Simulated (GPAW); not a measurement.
## PbO (Litharge) in GPAW: the effect of kernel

PbO (Litharge):

```
Pb O
1.0
     3.99000    0.00000    0.00000
     0.00000    3.99000    0.00000
     0.00000    0.00000    5.01000
Pb O
2 2
Cartesian
  1.9950 0.0000 3.8076
  0.0000 1.9950 1.2024
  1.9950 1.9950 0.0000
  0.0000 0.0000 0.0000
```

Alike in all runs:

```yaml
Program: GPAW 26.7.0
Task: dielectric tensor
Functional: PBE
Potentials_or_basis: GPAW PAW data sets (gpaw-data 1.2.1)
Cutoff: 550 eV
Basis: pw
k_mesh: 6 × 6 × 5
Occupations: fermi-dirac, width 0.001 eV
Spin: no spin polarisation
```

Task: One run gave: dielectric constant 6.28 mean. Which kernel did it use?
A. ALDA
B. LR0.3
C. RPA
D. LR0.1
E. LR0.2

Result: C.

| kernel | dielectric constant (mean) |
| --- | --- |
| RPA | 6.28 |
| ALDA | 6.57 |
| Bootstrap | 7.05 |
| LR0.1 | 6.51 |
| LR0.2 | 6.77 |
| LR0.3 | 7.05 |

Caveats: the long-wavelength limit can be off by a per cent or two.

Timing: 6 timed runs behind this (inputs of 4 atoms) took 6.2 to 8.9 min of wall time each (median 7.3 min), on one thread of Intel Xeon Platinum 8375C (Ice Lake). The hosts were shared with other jobs.
